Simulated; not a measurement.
Input file:

```yaml
crystal:
  lattice:
    - [2.7343458899, 0.0, 0.0]
    - [0.0, 2.7343458899, 0.0]
    - [0.0, 0.0, 3.7307057569]
  atoms:
    - { symbol: Nb, position: [0.0, 0.0, 0.0] }
    - { symbol: Rh, position: [0.5, 0.5, 0.5] }
basis:
  ecutwfc: 420
kpoints:
  mp_grid: { grid: [14, 14, 12] }
hamiltonian:
  xc: pbesol
scf:
  occupations: { method: gaussian, width: 0.1 }
output:
  forces: true
  stress: true
  eigenvalues: true
relax:
  adjacent_minimum: "off"
  f_tol: 0.01
  max_steps: 30
  cell: { stress_tol: 0.1, fix: [volume] }
```

Command:
```bash
dft run input.yaml --threads 1 --pin off --max-ram 2560MiB --backend cpu --events-out ev --progress --plain --runs-dir out
```

These are results of an electronic-structure code, DFT PBEsol, scalar-relativistic, plane waves, PAW, not measurements.

From the run's log, abridged (iterations and final results):

```
SCF iter   1: F=—  HF=-10834.832690 eV  |F-HF|=—  |Δ(HF+E_count)|=         —  Δρ=6.39e-3  dr2=8.56e-3  ethr=1.77e-3  ⟨swp⟩=4.5  Hψ=19484  notcnv=0
SCF iter   2: F=—  HF=-10834.832045 eV  |F-HF|=—  |Δ(HF+E_count)|=   6.45e-4  Δρ=3.50e-3  dr2=4.12e-3  ethr=2.85e-5  ⟨swp⟩=2.1  Hψ=8169  notcnv=0
SCF iter   3: F=—  HF=-10834.831104 eV  |F-HF|=—  |Δ(HF+E_count)|=   9.41e-4  Δρ=6.61e-4  dr2=1.00e-4  ethr=1.37e-5  ⟨swp⟩=2.1  Hψ=6616  notcnv=0
SCF iter   4: F=—  HF=-10834.831098 eV  |F-HF|=—  |Δ(HF+E_count)|=   6.55e-6  Δρ=1.71e-4  dr2=8.64e-6  ethr=3.35e-7  ⟨swp⟩=2.5  Hψ=6518  notcnv=0
SCF iter   5: F=—  HF=-10834.831129 eV  |F-HF|=—  |Δ(HF+E_count)|=   3.07e-5  Δρ=4.13e-5  dr2=1.93e-7  ethr=2.88e-8  ⟨swp⟩=2.4  Hψ=6877  notcnv=0
SCF iter   6: F=-10834.831129 eV  HF=-10834.831129 eV  |F-HF|=1.24e-9  |Δ(HF+E_count)|=   1.34e-8  Δρ=4.91e-6  dr2=2.61e-9  ethr=3.33e-10  ⟨swp⟩=4.7  Hψ=16566  notcnv=0
SCF 1 converged in 6 iterations: F = -10834.831129 eV  dr2 = 2.61e-9
relax step   1: F+E_penalty+E_count = -10834.83112852 eV  Δ(F+E_penalty+E_count) = +0.000e0 eV  max|allowed force component| = 4.102e-29 eV/Å  Δτ_max = 0.0000 Å  P = +28.063 GPa  Ω = 27.893 Å³  fix = [volume]  reactions: volume +28.063 GPa (6 SCF iters, dr2 threshold 1.00e-7 eV, accepted)
Initial density: handed on by an earlier stage of this run
Initial wavefunctions: those handed on with the density
SCF iter   1: F=—  HF=-10834.831191 eV  |F-HF|=—  |Δ(HF+E_count)|=         —  Δρ=4.84e-4  dr2=9.63e-5  ethr=4.76e-7  ⟨swp⟩=2.0  Hψ=24575  notcnv=0
SCF iter   2: F=—  HF=-10834.831210 eV  |F-HF|=—  |Δ(HF+E_count)|=   1.94e-5  Δρ=2.00e-4  dr2=1.03e-5  ethr=3.21e-7  ⟨swp⟩=1.3  Hψ=4878  notcnv=0
SCF iter   3: F=—  HF=-10834.831209 eV  |F-HF|=—  |Δ(HF+E_count)|=   1.49e-6  Δρ=5.19e-5  dr2=7.70e-7  ethr=3.44e-8  ⟨swp⟩=1.7  Hψ=5128  notcnv=0
SCF iter   4: F=-10834.831209 eV  HF=-10834.831209 eV  |F-HF|=1.49e-8  |Δ(HF+E_count)|=   1.59e-7  Δρ=1.10e-5  dr2=2.49e-8  ethr=2.57e-9  ⟨swp⟩=2.1  Hψ=6584  notcnv=0
SCF iter   5: F=-10834.831209 eV  HF=-10834.831209 eV  |F-HF|=2.29e-10  |Δ(HF+E_count)|=   4.97e-9  Δρ=2.81e-6  dr2=8.87e-10  ethr=8.29e-11  ⟨swp⟩=2.1  Hψ=7390  notcnv=0
SCF iter   6: F=-10834.831209 eV  HF=-10834.831209 eV  |F-HF|=3.46e-11  |Δ(HF+E_count)|=  4.55e-11  Δρ=4.67e-7  dr2=5.85e-11  ethr=2.96e-12  ⟨swp⟩=1.0  Hψ=12598  notcnv=0
SCF 2 converged in 6 iterations: F = -10834.831209 eV  dr2 = 5.85e-11
relax step   2: F+E_penalty+E_count = -10834.83120871 eV  Δ(F+E_penalty+E_count) = -8.019e-5 eV  max|allowed force component| = 1.903e-29 eV/Å  Δτ_max = 0.0000 Å  P = +28.007 GPa  Ω = 27.893 Å³  energy of the carried Pulay correction = +3.265e-7 eV  fix = [volume]  reactions: volume +28.007 GPa (6 SCF iters, dr2 threshold 2.00e-7 eV, accepted)
SCF iter   1: F=—  HF=-10834.831203 eV  |F-HF|=—  |Δ(HF+E_count)|=         —  Δρ=1.58e-4  dr2=1.02e-5  ethr=4.96e-8  ⟨swp⟩=2.0  Hψ=24130  notcnv=0
SCF iter   2: F=—  HF=-10834.831234 eV  |F-HF|=—  |Δ(HF+E_count)|=   3.14e-5  Δρ=6.55e-5  dr2=1.09e-6  ethr=3.41e-8  ⟨swp⟩=1.3  Hψ=4885  notcnv=0
SCF iter   3: F=-10834.831234 eV  HF=-10834.831234 eV  |F-HF|=5.87e-8  |Δ(HF+E_count)|=   1.58e-7  Δρ=1.71e-5  dr2=8.25e-8  ethr=3.65e-9  ⟨swp⟩=1.7  Hψ=5163  notcnv=0
SCF iter   4: F=-10834.831234 eV  HF=-10834.831234 eV  |F-HF|=1.76e-9  |Δ(HF+E_count)|=   1.72e-8  Δρ=3.73e-6  dr2=2.89e-9  ethr=2.75e-10  ⟨swp⟩=2.1  Hψ=6574  notcnv=0
SCF iter   5: F=-10834.831234 eV  HF=-10834.831234 eV  |F-HF|=2.73e-11  |Δ(HF+E_count)|=  5.62e-10  Δρ=9.34e-7  dr2=9.98e-11  ethr=9.62e-12  ⟨swp⟩=2.1  Hψ=7430  notcnv=0
SCF iter   6: F=-10834.831234 eV  HF=-10834.831234 eV  |F-HF|=3.64e-12  |Δ(HF+E_count)|=  7.28e-12  Δρ=1.54e-7  dr2=6.25e-12  ethr=1.00e-12  ⟨swp⟩=1.0  Hψ=10587  notcnv=0
SCF 3 converged in 6 iterations: F = -10834.831234 eV  dr2 = 6.25e-12
relax step   3: F+E_penalty+E_count = -10834.83123421 eV  Δ(F+E_penalty+E_count) = -2.550e-5 eV  max|allowed force component| = 2.919e-29 eV/Å  Δτ_max = 0.0000 Å  P = +28.025 GPa  Ω = 27.893 Å³  energy of the carried Pulay correction = +2.187e-7 eV  fix = [volume]  reactions: volume +28.025 GPa (6 SCF iters, dr2 threshold 1.17e-7 eV, accepted)
Initial wavefunctions: pseudopotential atomic-orbital guess (no wavefunctions were taken with the density)
SCF iter   1: F=—  HF=-10834.831202 eV  |F-HF|=—  |Δ(HF+E_count)|=         —  Δρ=1.02e-4  dr2=5.99e-8  ethr=4.11e-8  ⟨swp⟩=3.0  Hψ=32160  notcnv=0
SCF iter   2: F=—  HF=-10834.831235 eV  |F-HF|=—  |Δ(HF+E_count)|=   3.23e-5  Δρ=5.09e-5  dr2=1.50e-8  ethr=2.00e-10  ⟨swp⟩=2.2  Hψ=7814  notcnv=0
SCF iter   3: F=—  HF=-10834.831235 eV  |F-HF|=—  |Δ(HF+E_count)|=   1.71e-7  Δρ=1.35e-6  dr2=3.35e-10  ethr=4.99e-11  ⟨swp⟩=1.0  Hψ=4788  notcnv=0
SCF iter   4: F=-10834.831235 eV  HF=-10834.831235 eV  |F-HF|=1.82e-12  |Δ(HF+E_count)|=  8.37e-11  Δρ=2.47e-7  dr2=6.26e-12  ethr=1.12e-12  ⟨swp⟩=2.2  Hψ=7359  notcnv=0
SCF iter   5: F=-10834.831235 eV  HF=-10834.831235 eV  |F-HF|=1.82e-12  |Δ(HF+E_count)|=  1.82e-12  Δρ=9.11e-8  dr2=6.04e-13  ethr=1.00e-12  ⟨swp⟩=1.0  Hψ=4788  notcnv=0
SCF iter   6: F=-10834.831235 eV  HF=-10834.831235 eV  |F-HF|=0.00e0  |Δ(HF+E_count)|=  1.82e-12  Δρ=1.17e-8  dr2=2.08e-14  ethr=1.00e-12  ⟨swp⟩=1.0  Hψ=4788  notcnv=0
SCF iter   7: F=-10834.831235 eV  HF=-10834.831235 eV  |F-HF|=1.82e-12  |Δ(HF+E_count)|=    0.00e0  Δρ=2.33e-9  dr2=4.85e-16  ethr=1.00e-12  ⟨swp⟩=1.0  Hψ=4788  notcnv=0
SCF iter   8: F=-10834.831235 eV  HF=-10834.831235 eV  |F-HF|=1.82e-12  |Δ(HF+E_count)|=  1.82e-12  Δρ=3.75e-10  dr2=2.78e-17  ethr=1.00e-12  ⟨swp⟩=1.0  Hψ=10584  notcnv=0
SCF 4 converged in 8 iterations: F = -10834.831235 eV  dr2 = 2.78e-17
SCF converged after 8 iterations
Free energy (F): -10834.831235 eV
Harris-Foulkes:  -10834.831235 eV  (|F-HF|=1.82e-12)
Internal energy: -10834.823906 eV  (E = F + TS)
E sigma→0 (E₀):  -10834.827570 eV
Entropy (-TS):   -0.007329 eV (-3.664 meV/atom)
Fermi energy:    23.020572 eV
--- Per-component energies (eV) ---
  E_band       = -81.822548
  E_kinetic    = 978.917987
  E_local      = -2195.150690  (includes V_loc(G=0)·N_el)
  E_nonlocal   = 477.775268
  E_hartree    = 767.129549
  E_xc         = -399.361218
  E_vxc        = -496.134321  (∫ρ·V_xc dr)
  E_paw        = -6542.150155  (= ΣΔE_a)
  E_vpaw       = -381.490725  (= ΣTr[D̂ρ^β])
  E_aug_tail   = 0.000836  (compensation charges beyond the density's cutoff)
  E_ewald      = -3922.450390
  E_core_change = 0.464909  (= ΣΔE_core)
  E_smearing   = -0.007329  (= −TS)
--- Forces (eV/Å), atoms counted from 1 ---
  atom   1  Nb     0.00000000     0.00000000     0.00000000
  atom   2  Rh     0.00000000     0.00000000     0.00000000
--- Stress (GPa, compression-positive) ---
       28.024327       0.000000       0.000000
        0.000000      28.024327       0.000000
        0.000000       0.000000      28.025256
  P = ⅓ Tr σ = 28.0246 GPa (280.246 kbar)
--- Band table (eV; the first three rows and the last of 252) ---
  k-point 0: bands = ["-55.5567", "-31.5681", "-23.6026", "-23.2929", "-23.2929", "-7.7074", "-6.9724", "-6.9724", "15.5267", "16.7620", "17.2957", "20.5043", "20.5043", "21.7699", "22.4112", "24.2709", "27.7797", "27.8166", "27.8166"]
  k-point 1: bands = ["-55.5566", "-31.5689", "-23.6006", "-23.2927", "-23.2927", "-7.7177", "-6.9733", "-6.9733", "15.6394", "16.8337", "17.3394", "20.5494", "20.5494", "21.6750", "22.4222", "24.1418", "27.5056", "27.6164", "27.6164"]
  k-point 2: bands = ["-55.5565", "-31.5711", "-23.5952", "-23.2923", "-23.2923", "-7.7458", "-6.9757", "-6.9757", "15.9662", "17.0416", "17.4673", "20.6794", "20.6794", "21.4110", "22.4525", "23.7630", "26.8002", "27.1071", "27.1071"]
  k-point 251: bands = ["-55.4924", "-31.2064", "-23.6001", "-23.6001", "-23.5278", "-8.2044", "-8.2044", "-7.4990", "18.3329", "18.8879", "19.5015", "19.5015", "20.8389", "20.8389", "21.4906", "23.8584", "25.9787", "30.1227", "32.6477"]
--- Relaxed structure (3 steps of the walk, 3 accepted, 1 SCFs on fresh bases) ---
  F+E_penalty+E_count = -10834.83123482 eV   max|allowed force component| = 2.199e-29 eV/Å   (the final SCF, on the basis selected at the relaxed cell)
  cell:  # Å, volume = 27.8932 Å³
    - [2.73182956, 0.0, 0.0]
    - [0.0, 2.73182956, 0.0]
    - [0.0, 0.0, 3.73758173]
  atoms:
    - { symbol: Nb, position: [0.0, 0.0, 0.0] }
    - { symbol: Rh, position: [0.5, 0.5, 0.49999999] }
```

The relaxation met its thresholds.

Time: 32 s on 1 thread of Arm Neoverse V1 (shared host), peak memory 0.41 GiB.